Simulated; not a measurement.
# CuCl (P6_3mc): notebook

Aim: see how the results for CuCl move with the level of theory and the settings. Levels: PBEsol, LDA. Tasks: band structure.

All numbers are computed with an electronic-structure code; they aren't measurements. Logs are shortened: lines on timing, memory, paths and dates and some standing lists are left out, and cuts for length are marked.

**1. The structure**

Symmetry: P6_3mc, No. 186, hexagonal system. Conventional cell: a = 3.910 Å, b = 3.910 Å, c = 6.420 Å, α = 90.00°, β = 90.00°, γ = 120.00°. Cu (site symmetry 3m) has 4 Cl at 2.38 to 2.47 Å as nearest neighbours. Around Cl (site symmetry 3m) lie 4 Cu at 2.38 to 2.47 Å.

**2. Band structure, PBEsol**

input.yaml

```yaml
crystal:
  lattice:
    - [3.91, 0.0, 0.0]
    - [-1.955, 3.3861593288, 0.0]
    - [0.0, 0.0, 6.42]
  atoms:
    - { symbol: Cu, position: [0.6666666667, 0.3333333333, 0.5] }
    - { symbol: Cu, position: [0.3333333333, 0.6666666667, 0.0] }
    - { symbol: Cl, position: [0.6666666667, 0.3333333333, 0.885] }
    - { symbol: Cl, position: [0.3333333333, 0.6666666667, 0.385] }
kpoints:
  mp_grid: { grid: [8, 8, 4] }
  band_path:
    path:
      - [0.0, 0.0, 0.0]
      - [0.5, 0.0, 0.0]
      - [0.3333333333, 0.3333333333, 0.0]
      - [0.0, 0.0, 0.0]
      - [0.0, 0.0, 0.5]
      - [0.5, 0.0, 0.5]
      - [0.3333333333, 0.3333333333, 0.5]
      - [0.0, 0.0, 0.5]
    npoints: 6
scf:
  occupations: { method: fermi_dirac, width: 0.05 }
hamiltonian:
  xc: pbesol
  pseudopotentials: { kind: all_electron, lapw: { basis_error: 0.002 } }
output:
  forces: true
  stress: true
  eigenvalues: true
```

Potentials or basis: all-electron LAPW, scalar-relativistic.

Started as:

```console
$ dft run input.yaml --threads 2 --pin off --max-ram 8192MiB --backend cpu --events-out ev --progress --plain --runs-dir out
```

The log of the run:

```text
Warning: RAYON_NUM_THREADS=2 ignored (pool sized by the plan → 2); use --threads N
LAPW: plane waves up to 8.203 Å⁻¹, error target 2.0e-3 eV per atom; small_component_spin mean_spin; Cl in spheres of 1.064 Å, 15 of its electrons in bands, Dirac shells []; Cu in spheres of 1.312 Å, 19 of its electrons in bands, Dirac shells [] (how accurate: hamiltonian.pseudopotentials.lapw.basis_error, Limitations)
Engine: dft, aarch64-unknown-linux-gnu
Pseudopotentials: kind: all_electron
Pseudopotential: Cu, LAPW, valence charge 19, lapw/all_electron/scalar/gaussian/Cu, Koelling and Harmon's equation, gaussian nucleus
Pseudopotential: Cl, LAPW, valence charge 15, lapw/all_electron/scalar/gaussian/Cl, Koelling and Harmon's equation, gaussian nucleus
Functional definition: PBEsol
  exchange = pbesol_x
  correlation = pbesol_c
Crystal: 4 atoms, lattice volume = 85.000 Å³
Basis set: ecut = 256.357085719908 eV, 785 PW (Γ), exchange–correlation at level 2
Bands: 41, of which v1, the nominal top of the filled ones, is band 34 counted from 1 (33 counted from 0)
Symmetry: 12 space group operations
Space group: P63mc (ITA 186), of the structure as read, at distance tolerance 4.4e-5 Å
k-points: 30 of 256 (time reversal used)
Non-local potential: Cu, projectors of the file, none
Non-local potential: Cl, projectors of the file, none
Initial density: superposition of atomic densities (chi_scale 0.1, normalization cell, long waves kept (reshape's long-wave potential 0.00 eV rms))
Initial wavefunctions: plane waves of lowest kinetic energy (no species holds an atomic orbital)
Functional: x = pbesol(κ = 0.804, μ = 0.12345679012345678), c = pbesol(β = 0.046)
iter 1 solved again at ethr=8.74e-4 eV; its pass at ethr=1.00e-1 eV (dr2=5.94e-1 eV) is discarded
SCF iter   1: F=—  HF=-115076.159849 eV  |F-HF|=—  |Δ(HF+E_count)|=         —  Δρ=2.18e-2  dr2=5.97e-1  ethr=8.74e-4  ⟨swp⟩=2.0  Hψ=8344  notcnv=0
preconditioner: auto → Resta (q_TF=auto, 2.629 Å⁻¹)  ε∞=7.8  [insulator: Δε(μ)=0.240 eV  Ē_g=9.243 eV  σ=0.050 eV  W_gap=0.79  n_scr=22 (ndim 8)  ℏωp=24.2 eV  f_vac=0.202  D(μ)=0.21/eV (n_scr^D=0)  ε∞_Penn≈7.8]
SCF iter   2: F=—  HF=-115076.352632 eV  |F-HF|=—  |Δ(HF+E_count)|=   1.93e-1  Δρ=9.86e-3  dr2=1.09e-1  ethr=8.74e-4  ⟨swp⟩=3.0  Hψ=4230  notcnv=0
SCF iter   3: F=—  HF=-115075.757992 eV  |F-HF|=—  |Δ(HF+E_count)|=   5.95e-1  Δρ=8.53e-3  dr2=8.67e-2  ethr=1.60e-4  ⟨swp⟩=3.0  Hψ=4050  notcnv=0
SCF iter   4: F=—  HF=-115075.731504 eV  |F-HF|=—  |Δ(HF+E_count)|=         —  Δρ=3.60e-3  dr2=1.73e-2  ethr=1.28e-4  ⟨swp⟩=2.0  Hψ=3609  notcnv=0
the basis was enlarged: its passes take 195.6 KiB over the memory plan, 2 of 2 planned eigensolver slots
iter 5 solved again at ethr=1.91e-6 eV; its pass at ethr=2.54e-5 eV (dr2=1.30e-3 eV) is discarded
SCF iter   5: F=—  HF=-115075.732216 eV  |F-HF|=—  |Δ(HF+E_count)|=   7.12e-4  Δρ=1.09e-3  dr2=1.30e-3  ethr=1.91e-6  ⟨swp⟩=2.0  Hψ=6256  notcnv=0
SCF iter   6: F=—  HF=-115075.731136 eV  |F-HF|=—  |Δ(HF+E_count)|=   1.08e-3  Δρ=4.33e-4  dr2=2.51e-4  ethr=1.91e-6  ⟨swp⟩=2.3  Hψ=3555  notcnv=0
SCF iter   7: F=—  HF=-115075.731237 eV  |F-HF|=—  |Δ(HF+E_count)|=   1.01e-4  Δρ=1.18e-4  dr2=2.53e-5  ethr=3.68e-7  ⟨swp⟩=3.0  Hψ=3732  notcnv=0
SCF iter   8: F=—  HF=-115075.731274 eV  |F-HF|=—  |Δ(HF+E_count)|=   3.73e-5  Δρ=2.98e-5  dr2=1.01e-6  ethr=3.72e-8  ⟨swp⟩=3.0  Hψ=3937  notcnv=0
SCF iter   9: F=—  HF=-115075.731274 eV  |F-HF|=—  |Δ(HF+E_count)|=   1.10e-7  Δρ=9.58e-6  dr2=1.37e-7  ethr=1.48e-9  ⟨swp⟩=3.0  Hψ=3765  notcnv=0
SCF iter  10: F=-115075.731274 eV  HF=-115075.731274 eV  |F-HF|=7.61e-9  |Δ(HF+E_count)|=   2.60e-8  Δρ=3.06e-6  dr2=1.03e-8  ethr=2.02e-10  ⟨swp⟩=3.0  Hψ=3671  notcnv=0
SCF 1 converged in 10 iterations: F = -115075.731274 eV  dr2 = 1.03e-8
NSCF: frozen V_eff on 43 k-points
SCF converged after 10 iterations
Free energy (F): -115075.731274 eV
Harris-Foulkes:  -115075.731274 eV  (|F-HF|=7.61e-9)
Internal energy: -115075.730972 eV  (E = F + TS)
E sigma→0 (E₀):  -115075.731123 eV
Entropy (-TS):   -0.000302 eV (-0.075 meV/atom)
Fermi energy:    6.887040 eV
--- Per-component energies (eV) ---
  E_band       = -4179.403238
  E_kinetic    = 116727.504140
  E_xc         = -5103.226064
  E_electrostatic = -226700.009048  (all electrons and nuclei)
  E_smearing   = -0.000302  (= −TS)
  E_closure    = 0.000000  (closes the sum)
  E_atoms      = -115061.885598  (free atoms, spherical and without spin; not in F)
  Σ components = -115075.731274   (vs F -115075.731274, Δ=0.00e0)
  Basis errors (estimates in eV, not in F): energy 8.6e-4 per atom: plane waves 7.9e-4 (4.9e-4 summed), levels above the bands 9.5e-60, relativity 7.4e-8, radial functions 6.7e-5, core shells 3.2e-10; eigenvalues (radial functions only) 2.1e-6; not estimated: angular momenta, meshes, grids; target (lapw.basis_error) 2.0e-3; muffin-tin radii Cl 1.064 Å, Cu 1.312 Å
--- Forces (eV/Å), atoms counted from 1 ---
  atom   1  Cu     0.00000000     0.00000000     0.02461768
  atom   2  Cu     0.00000000    -0.00000000     0.02461768
  atom   3  Cl    -0.00000000     0.00000000    -0.02461192
  atom   4  Cl     0.00000000    -0.00000000    -0.02461192
  max |Σ_I F_I| component: 1.15e-5 eV/Å
--- Stress (GPa, compression-positive) ---
       -5.829608      -0.000000       0.000000
        0.000000      -5.829608      -0.000000
        0.000000      -0.000000      -5.991686
  P = ⅓ Tr σ = -5.8836 GPa (-58.836 kbar)
--- Band table (eV; the first three rows and the last of 30) ---
  k-point 0: bands = ["-240.4123", "-240.4123", "-179.6354", "-179.6354", "-179.6354", "-179.6354", "-179.6276", "-179.6276", "-103.9528", "-103.9528", "-61.5361", "-61.5361", "-61.5360", "-61.5360", "-61.5333", "-61.5330", "-10.0004", "-9.6281", "0.4810", "1.9080", "1.9080", "1.9636", "1.9636", "2.1533", "5.2470", "5.2470", "5.4245", "5.4245", "5.4917", "6.2468", "6.2468", "6.4472", "6.6730", "6.6730", "7.0122", "9.1096", "13.0486", "13.2011", "13.2011", "13.3910", "14.1294"]
  k-point 1: bands = ["-240.4123", "-240.4123", "-179.6354", "-179.6354", "-179.6354", "-179.6354", "-179.6276", "-179.6276", "-103.9528", "-103.9528", "-61.5361", "-61.5361", "-61.5360", "-61.5360", "-61.5333", "-61.5330", "-9.9487", "-9.6857", "0.6749", "1.8305", "1.9146", "1.9146", "1.9539", "1.9539", "5.2791", "5.2791", "5.4063", "5.4063", "5.6168", "6.2018", "6.3010", "6.3010", "6.6041", "6.6041", "7.6545", "9.0531", "12.6243", "12.8353", "13.2446", "13.2446", "13.8749"]
  k-point 2: bands = ["-240.4123", "-240.4123", "-179.6354", "-179.6354", "-179.6354", "-179.6354", "-179.6276", "-179.6276", "-103.9528", "-103.9528", "-61.5360", "-61.5360", "-61.5360", "-61.5360", "-61.5331", "-61.5331", "-9.8201", "-9.8201", "1.1945", "1.1945", "1.9327", "1.9327", "1.9327", "1.9327", "5.3493", "5.3493", "5.3493", "5.3493", "5.9006", "5.9006", "6.4454", "6.4454", "6.4454", "6.4454", "8.6102", "8.6102", "12.2700", "12.2700", "13.4661", "13.4661", "13.4661"]
  k-point 29: bands = ["-240.4123", "-240.4123", "-179.6354", "-179.6354", "-179.6354", "-179.6354", "-179.6276", "-179.6276", "-103.9528", "-103.9528", "-61.5363", "-61.5363", "-61.5362", "-61.5362", "-61.5331", "-61.5331", "-9.5265", "-9.5265", "0.6087", "0.6087", "1.3710", "1.3710", "2.1017", "2.1017", "5.1907", "5.1907", "5.4169", "5.4169", "5.5442", "5.5442", "5.6692", "5.6692", "5.9299", "5.9299", "10.6575", "10.6575", "12.1314", "12.1314", "12.6589", "12.6589", "15.4033"]
```

Wall time 30 s (2 threads of Arm Neoverse V2, shared host); peak memory 0.39 GiB.

Results:

```
Free energy             : -115075.7313 eV
Pressure                : -5.9 GPa
Largest force           : 0.025 eV/Å
Band gap on the k mesh  : 0.34 eV, direct
Band gap along the path : 0.34 eV, direct
```

Forces on the atoms (eV/Å):
```
Cu   0.000  0.000  0.025
Cu   0.000  0.000  0.025
Cl   0.000  0.000 -0.025
Cl   0.000  0.000 -0.025
```

Levels at the corners of the path, in eV from the valence-band top:
```tsv
point	band 31	band 32	band 33	band 34	band 35	band 36	band 37	band 38
Γ	-0.43	-0.23	0.00	0.00	0.34	2.44	6.38	6.53
M	-1.00	-1.00	-0.58	-0.57	3.11	3.79	4.64	5.44
K	-0.98	-0.98	-0.78	-0.78	4.37	4.37	4.59	6.30
Γ	-0.43	-0.23	0.00	0.00	0.34	2.44	6.38	6.53
A	-0.23	-0.23	-0.23	-0.23	1.94	1.94	5.60	5.60
L	-0.80	-0.80	-0.77	-0.77	3.16	3.16	5.05	5.05
H	-1.06	-1.06	-0.75	-0.75	4.11	4.11	5.58	5.58
A	-0.23	-0.23	-0.23	-0.23	1.94	1.94	5.60	5.60
```

**3. Band structure, LDA**

input.yaml: that of step 2 with these lines changed.

```diff
@@ -26,3 +26,3 @@
 hamiltonian:
-  xc: pbesol
+  xc: lda
   pseudopotentials: { kind: all_electron, lapw: { basis_error: 0.002 } }
```

Potentials or basis: all-electron LAPW, scalar-relativistic.

Started as:

```console
$ dft run input.yaml --threads 2 --pin off --max-ram 8192MiB --backend cpu --events-out ev --progress --plain --runs-dir out
```

Wall time 24 s (2 threads of Arm Neoverse V2, shared host); peak memory 0.38 GiB.

Results (log left out):

| Item | Value |
| --- | --- |
| Free energy | -114976.3310 eV |
| Pressure | -8.4 GPa |
| Largest force | 0.009 eV/Å |
| Band gap on the k mesh | 0.30 eV, direct |
| Band gap along the path | 0.30 eV, direct |

Forces in eV/Å, atoms in the order of the input:
```
Cu   0.000  0.000  0.009
Cu   0.000  0.000  0.009
Cl   0.000  0.000 -0.009
Cl   0.000  0.000 -0.009
```

Levels at the corners of the path, in eV from the valence-band top:
| point | band 31 | band 32 | band 33 | band 34 | band 35 | band 36 | band 37 | band 38 |
| --- | --- | --- | --- | --- | --- | --- | --- | --- |
| Γ | -0.43 | -0.23 | 0.00 | 0.00 | 0.30 | 2.40 | 6.36 | 6.53 |
| M | -1.03 | -1.03 | -0.59 | -0.58 | 3.09 | 3.77 | 4.64 | 5.42 |
| K | -1.01 | -0.99 | -0.80 | -0.80 | 4.35 | 4.35 | 4.59 | 6.28 |
| Γ | -0.43 | -0.23 | 0.00 | 0.00 | 0.30 | 2.40 | 6.36 | 6.53 |
| A | -0.23 | -0.23 | -0.23 | -0.23 | 1.91 | 1.91 | 5.59 | 5.59 |
| L | -0.81 | -0.81 | -0.79 | -0.79 | 3.14 | 3.14 | 5.05 | 5.05 |
| H | -1.09 | -1.09 | -0.77 | -0.77 | 4.09 | 4.09 | 5.58 | 5.58 |
| A | -0.23 | -0.23 | -0.23 | -0.23 | 1.91 | 1.91 | 5.59 | 5.59 |
